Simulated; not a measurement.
Na2TiO3: Quadrupolar parameters

The cell is a computed structure from the Materials Project (it need not be an observed phase), taken as it stands.

Space group C2/c (No. 15); a = 5.3052, b = 9.1938, c = 10.8426 Å, β = 99.64°.

```
site  Wyckoff  site symmetry       x       y       z
 Na1       8f              1  0.2357  0.0790  0.4995
 Na2       4c             -1  0.2500  0.2500  0.0000
 Na3       4e              2  0.5000  0.4159  0.2500
 Ti9       4e              2  0.5000  0.2491  0.7500
Ti10       4e              2  0.5000  0.0830  0.2500
 O13       8f              1  0.1530  0.1030  0.1469
 O14       8f              1  0.4112  0.0846  0.8523
 O15       8f              1  0.3463  0.2274  0.3519
```

One atom of each set is listed; the run and its k-mesh use a cell of 24 atoms with edges of 5.31, 5.31, 10.84 Å.

The numbers come from a DFT calculation (PBEsol, plane waves and PAW, scalar-relativistic, 420 eV cutoff, Γ-centred 5×5×2 k-points, Fermi–Dirac smearing 0.02 eV).

Conventions: |V_zz| ≥ |V_yy| ≥ |V_xx|, η = (V_xx − V_yy)/V_zz, C_Q = eQV_zz/h.

Na-23: I = 3/2, Q = 104.0 mb; ⁴⁷Ti: I = 5/2, Q = 302.0 mb; ¹⁷O: I = 5/2, Q = -25.58 mb. Q values from Pyykkö, Mol. Phys. 116, 1328 (2018).

```json
{"site": "Na1", "atoms": "4", "first shell": "6 O at 2.25–2.49 Å", "V_xx, V_yy, V_zz (10²¹ V/m²)": "0.36, 1.08, -1.44", "η": "0.50", "C_Q (MHz)": "-3.63"}
{"site": "Na2", "atoms": "2", "first shell": "6 O at 2.21–2.46 Å", "V_xx, V_yy, V_zz (10²¹ V/m²)": "0.82, 1.36, -2.18", "η": "0.24", "C_Q (MHz)": "-5.48"}
{"site": "Na3", "atoms": "2", "first shell": "6 O at 2.27–2.28 Å", "V_xx, V_yy, V_zz (10²¹ V/m²)": "-0.44, -0.45, 0.89", "η": "0.00", "C_Q (MHz)": "2.24"}
{"site": "Ti9", "atoms": "2", "first shell": "6 O at 1.98–2.02 Å", "V_xx, V_yy, V_zz (10²¹ V/m²)": "-0.33, -0.36, 0.69", "η": "0.05", "C_Q (MHz)": "5.07"}
{"site": "Ti10", "atoms": "2", "first shell": "6 O at 1.99–2.00 Å", "V_xx, V_yy, V_zz (10²¹ V/m²)": "-0.23, -0.35, 0.59", "η": "0.20", "C_Q (MHz)": "4.28"}
{"site": "O13", "atoms": "4", "first shell": "2 Ti at 2.00–2.02 Å, 4 Na at 2.21–2.40 Å", "V_xx, V_yy, V_zz (10²¹ V/m²)": "0.36, 0.58, -0.94", "η": "0.23", "C_Q (MHz)": "0.584"}
{"site": "O14", "atoms": "4", "first shell": "2 Ti at 1.98–2.00 Å, 4 Na at 2.25–2.48 Å", "V_xx, V_yy, V_zz (10²¹ V/m²)": "0.33, 0.51, -0.84", "η": "0.22", "C_Q (MHz)": "0.522"}
{"site": "O15", "atoms": "4", "first shell": "2 Ti at 1.99 Å, 4 Na at 2.25–2.49 Å", "V_xx, V_yy, V_zz (10²¹ V/m²)": "0.40, 0.45, -0.86", "η": "0.06", "C_Q (MHz)": "0.530"}
```

Cost: the run behind this (24 atoms in its input) needed 65 s (wall time) on one thread of Arm Neoverse V1. The command was `dft run input.yaml --threads 1 --pin off --max-ram 2560MiB --backend cpu --events-out ev --progress --plain --runs-dir out`. The host was shared, and the program was a development build.
